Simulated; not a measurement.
ZnF2 (started from an entry of an open crystallographic database) at its r2SCAN geometry, run in a plane-wave code at 3 levels of theory. No spin polarisation and no zero-point or thermal motion.

The DDH-PBE0 input:
```yaml
crystal:
  lattice:
    - [4.7033622559, 0.0, 0.0]
    - [0.0, 4.7033622559, 0.0]
    - [0.0, 0.0, 3.1267882483]
  atoms:
    - { symbol: Zn, position: [0.0, 0.0, 0.0] }
    - { symbol: Zn, position: [0.5, 0.5, 0.5] }
    - { symbol: F, position: [0.3031905506, 0.3031905506, 0.0] }
    - { symbol: F, position: [0.1968094494, 0.8031905506, 0.5] }
    - { symbol: F, position: [0.6968094494, 0.6968094494, 0.0] }
    - { symbol: F, position: [0.8031905506, 0.1968094494, 0.5] }
  host: atoms
kpoints:
  mp_grid: { grid: [4, 4, 6] }
  band_path:
    path:
      - [0.0, 0.0, 0.0]
      - [0.0, 0.5, 0.0]
      - [0.5, 0.5, 0.0]
      - [0.0, 0.0, 0.5]
      - [0.0, 0.5, 0.5]
      - [0.5, 0.5, 0.5]
    npoints: 1
hamiltonian:
  xc:
    exchange: pbe
    correlation: pbe
    exx: { coeff: inverse_dielectric }
scf:
  occupations: { method: fixed }
  n_extra_bands: 5
output:
  forces: true
  stress: true
  eigenvalues: true
```

Main results, then, where recorded, the levels near the gap in eV from the Fermi energy (columns number the bands from 0), one row a point of the path (Γ, X, M, Z, R, A):
```
Crystal: 6 atoms, lattice volume = 69.170 Å³
Symmetry: 16 space group operations
Space group: P42/mnm (ITA 136)
```
```
ε∞ on k-mesh 4×4×4 of a primitive cell: xx 2.5307, yy 2.5307, zz 2.6380; 3/Tr ε∞, of that cell with its empty space = 0.38963875507950896
Basis set: ecut = 420 eV, 1379 PW (Γ)
k-points: 24 of 96
SCF 1 stopped early in 2 iterations: F = -9874.141629 eV  dr2 = 3.59e-4
Exchange kernel: α = 0.3896, full range, Wigner–Seitz truncation, v(0) = 12107.8457 eV·Å³, q-mesh 4×4×6
SCF 2 stopped early in 7 iterations: F = -9874.868357 eV  dr2 = 1.82e-5
hybrid outer 1: dexx = +1.360e-1 eV, tail = 8.62e-4 eV
SCF 3 converged in 8 iterations: F = -9874.864705 eV  dr2 = 1.37e-9
hybrid outer 2: dexx = +2.295e-5 eV, tail = 7.58e-7 eV, Δε = 1.54e-2 eV, ΔF = 4.05e-3 eV/Å
SCF 4 converged in 3 iterations: F = -9874.864703 eV  dr2 = 4.93e-10
hybrid outer 3: dexx = +2.912e-8 eV, tail = 3.42e-9 eV, Δε = 3.74e-4 eV, ΔF = 1.37e-4 eV/Å
Free energy (F): -9874.864703 eV
Fermi energy:    0.186513 eV
--- Forces (eV/Å), atoms counted from 1 ---
  atom   1  Zn      0.00000      0.00000      0.00000
  atom   2  Zn      0.00000      0.00000      0.00000
  atom   3  F       0.02781      0.02781      0.00000
  atom   4  F     -0.02781      0.02781      0.00000
  atom   5  F     -0.02781    -0.02781      0.00000
  atom   6  F       0.02781    -0.02781      0.00000
--- Stress (GPa, compression-positive) ---
        0.017308       0.000000       0.000000
        0.000000       0.017308       0.000000
        0.000000       0.000000      -0.234759
  P = ⅓ Tr σ = -0.0667 GPa (-0.667 kbar)
```
```tsv
band_23	band_24	band_25	band_26	band_27	band_28
-0.366	-0.366	-0.059	8.766	14.936	14.936
-0.619	-0.431	-0.431	11.479	11.479	15.957
-1.306	-0.392	-0.392	12.628	12.628	14.377
-1.456	-1.309	-1.309	13.954	13.954	17.554
-1.442	0.000	0.000	14.672	14.672	15.707
-1.293	-0.870	-0.870	13.881	13.881	16.687
```

With DDH-PBE0 the valence top lies at R and the conduction bottom at Γ, 8.77 eV higher; the smallest vertical gap, at Γ, is 8.82 eV.

Question: Another run on the same cell gave
```
Basis set: ecut = 420 eV, 1379 PW (Γ)
k-points: 24 of 96
SCF 1 stopped early in 2 iterations: F = -9874.134402 eV  dr2 = 1.38e-4
SCF 2 stopped early in 7 iterations: F = -9874.452191 eV  dr2 = 1.84e-6
hybrid outer 1: dexx = +3.816e-2 eV, tail = 1.50e-4 eV
SCF 3 converged in 5 iterations: F = -9874.451203 eV  dr2 = 4.72e-9
hybrid outer 2: dexx = +1.838e-6 eV, tail = 7.00e-8 eV, Δε = 6.71e-3 eV, ΔF = 1.74e-3 eV/Å
Free energy (F): -9874.451203 eV
Fermi energy:    1.464554 eV
--- Forces (eV/Å), atoms counted from 1 ---
  atom   1  Zn      0.00000      0.00000      0.00000
  atom   2  Zn      0.00000      0.00000      0.00000
  atom   3  F       0.01043      0.01043      0.00000
  atom   4  F     -0.01043      0.01043      0.00000
  atom   5  F     -0.01043    -0.01043      0.00000
  atom   6  F       0.01043    -0.01043      0.00000
--- Stress (GPa, compression-positive) ---
        2.037066       0.000000       0.000000
        0.000000       2.037066       0.000000
        0.000000       0.000000       2.140660
  P = ⅓ Tr σ = 2.0716 GPa (20.716 kbar)
```
```tsv
band_23	band_24	band_25	band_26	band_27	band_28
-0.340	-0.340	-0.016	6.903	13.082	13.082
-0.614	-0.413	-0.413	9.589	9.589	14.068
-1.273	-0.363	-0.363	10.659	10.659	12.559
-1.413	-1.284	-1.284	11.964	11.964	15.573
-1.392	0.000	0.000	12.604	12.604	13.831
-1.273	-0.835	-0.835	11.846	11.846	14.871
```
Which level of theory gave it?

Answer: It is PBE0, judged by the exchange loop and the size of the gap (a near hybrid could fit too), on 4×4×6; the blocks that differ from the first input, but for the band path:
```yaml
hamiltonian:
  xc: pbe0
```
(crystal.host left out)
With PBE0 the valence top lies at R and the conduction bottom at Γ, 6.90 eV higher; the smallest vertical gap, at Γ, is 6.92 eV. Least and direct gap differ so little that the kind isn't settled. The mean pressure is +2.1 GPa (compression positive), so PBE0 would enlarge the cell's volume. (The program warns that its thresholds are loose for a hybrid's stress.)

Question: In the first input these blocks are replaced (the band path and keys that only write files left aside):
```yaml
hamiltonian:
  xc: r2scan0
```
(crystal.host left out)
What comes out?

Answer:
```
Basis set: ecut = 500 eV, 1763 PW (Γ)
k-points: 24 of 96
SCF 1 stopped early in 4 iterations: F = -9894.325267 eV  dr2 = 8.07e-4
Exchange kernel: α = 0.2500, full range, Wigner–Seitz truncation, v(0) = 12107.8457 eV·Å³, q-mesh 4×4×6
SCF 2 stopped early in 6 iterations: F = -9890.075217 eV  dr2 = 4.57e-6
hybrid outer 1: dexx = +1.957e-2 eV, tail = 7.39e-5 eV
SCF 3 converged in 5 iterations: F = -9890.074656 eV  dr2 = 2.68e-10
hybrid outer 2: dexx = +1.008e-6 eV, tail = 2.05e-8 eV, Δε = 4.41e-3 eV, ΔF = 1.78e-5 eV/Å
Free energy (F): -9890.074656 eV
Fermi energy:    1.046211 eV
--- Forces (eV/Å), atoms counted from 1 ---
  atom   1  Zn      0.00000      0.00000      0.00000
  atom   2  Zn      0.00000      0.00000      0.00000
  atom   3  F       0.02264      0.02264      0.00000
  atom   4  F     -0.02264      0.02264      0.00000
  atom   5  F     -0.02264    -0.02264      0.00000
  atom   6  F       0.02264    -0.02264      0.00000
--- Stress (GPa, compression-positive) ---
       -1.872462       0.000000       0.000000
        0.000000      -1.872462       0.000000
        0.000000       0.000000      -2.269367
  P = ⅓ Tr σ = -2.0048 GPa (-20.048 kbar)
```
```tsv
band_23	band_24	band_25	band_26	band_27	band_28
-0.347	-0.347	-0.011	7.407	13.610	13.610
-0.622	-0.421	-0.421	10.102	10.102	14.599
-1.317	-0.370	-0.370	11.225	11.225	13.015
-1.457	-1.280	-1.280	12.547	12.547	16.193
-1.431	0.000	0.000	13.243	13.243	14.376
-1.269	-0.829	-0.829	12.513	12.513	15.347
```
r2SCAN0 gives an indirect gap of 7.41 eV, from R to Γ; the least direct gap is 7.42 eV at Γ. Least and direct gap differ so little that the kind isn't settled. The mean pressure at these positions is -2.0 GPa, compression counted positive. (The program warns that its thresholds are loose for a hybrid's stress.)

Totals of different functionals can't be compared.

The meshes of the hybrids are coarse, so their gaps aren't converged to the digits shown.

Run times: 7 timed runs behind this (inputs of 6 atoms) took 4.6 s to 1.9 min of wall time each (median 37 s), on 2 threads of AMD EPYC 7R13 (Zen 3), plus one NVIDIA H100 GPU for 3 of the runs. For example: PBE band structure, 4.6 s on 2 threads; PBE relaxation, 21 s on 2 threads; r2SCAN relaxation, 37 s on 2 threads; PBE0 single point, 78 s on one NVIDIA H100 GPU, with 2 threads; r2SCAN0 single point, 80 s on one NVIDIA H100 GPU, with 2 threads. The times give a sense of scale, and aren't a controlled comparison. The machines were shared, and the program was a development build.
